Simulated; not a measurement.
**Random displacements in CdTe**

Level of theory: DFT PBE, scalar-relativistic, plane waves, PAW. The runs took a 420 eV cutoff, a Γ-centred 4×4×4 mesh and Gaussian smearing (0.05 eV). Spin–orbit coupling is left out, which matters for the heavy elements here. No spin polarisation. Energies are free energies at this smearing, counted from the undisturbed cell; pressure is positive in compression.

The starting cell (as given, not relaxed at this level):

```
Cd Te
1.0
     6.41000    0.00000    0.00000
     0.00000   -6.41000    0.00000
     0.00000    0.00000   -6.41000
Cd Te
4 4
Direct
  0.00000 0.50000 0.50000
  0.50000 0.00000 0.50000
  0.50000 0.50000 0.00000
  0.00000 0.00000 0.00000
  0.75000 0.75000 0.75000
  0.25000 0.25000 0.75000
  0.25000 0.75000 0.25000
  0.75000 0.25000 0.25000
```

The atoms are displaced (Å, in the unstrained cell):

```csv
atom,ux,uy,uz
Cd1,-0.003,0.053,0.043
Cd2,0.053,-0.067,-0.049
Cd3,0.013,-0.067,-0.079
Cd4,-0.046,0.023,0.061
Te5,-0.029,0.023,0.015
Te6,-0.020,-0.104,-0.062
Te7,0.048,0.103,0.006
Te8,-0.016,0.037,0.065
```

The cell is not strained.

**Question.** What are the energy change, the stress and the forces?

**Answer.** ΔE = 24.8 meV/atom; stress (xx, yy, zz, yz, xz, xy; compression positive) (4.54, 4.44, 4.58, 0.06, 0.62, 0.40) GPa; gap on the mesh 0.84 eV.
```
atom Fx (eV/Å) Fy Fz
 Cd1      -0.20  -0.08   0.01
 Cd2      -0.59   0.06   0.04
 Cd3       0.39   0.44   0.57
 Cd4       0.53   0.21  -0.15
 Te5       0.19   0.17   0.22
 Te6       0.20   0.56   0.14
 Te7      -0.68  -1.33  -0.58
 Te8       0.16  -0.03  -0.24
```

Cost: 1 run of about 0.57 core-minutes, on Intel Xeon 6975P-C (Granite Rapids) (shared hosts).